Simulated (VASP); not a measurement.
Input of a VASP 6.6.1 run:

Contents of INCAR:

```
PREC = Accurate
ENCUT = 520
EDIFF = 1E-7
ISMEAR = -1
SIGMA = 0.05
LREAL = False
LASPH = True
NELM = 100
ALGO = Normal
ISIF = 2
LWAVE = False
LCHARG = False
GGA = PE
NBANDS = 33
```

KPOINTS

```
regular mesh
0
Gamma
  5 5 5
```

Contents of POSCAR:

```
Sr3SnO
1.0
    5.1200000000      0.0000000000      0.0000000000
    0.0000000000      5.1200000000      0.0000000000
    0.0000000000      0.0000000000      5.1200000000
Sn Sr O
1 3 1
Direct
    0.0000000000      0.0000000000      0.0000000000
    0.5000000000      0.5000000000      0.0000000000
    0.5000000000      0.0000000000      0.5000000000
    0.0000000000      0.5000000000      0.5000000000
    0.5000000000      0.5000000000      0.5000000000
```

Potentials or basis: VASP PAW PBE potentials, release 64 (Sn_d, Sr_sv, O).

The run is started by

```bash
$ cat potpaw_PBE.64/Sn_d/POTCAR potpaw_PBE.64/Sr_sv/POTCAR potpaw_PBE.64/O/POTCAR > POTCAR
$ mpirun -np 1 vasp_std > vasp.out
```

**Question.** Estimate the band gap on the k mesh.

**Answer.** None (metal or under the smearing width).

**Question.** Predict the pressure.

**Answer.** 1.6 GPa.

Time and hardware: the PBE single point behind this (5 atoms in its input) took 43 s on one MPI rank of Intel Xeon Platinum 8375C (Ice Lake). The host was shared with other jobs.
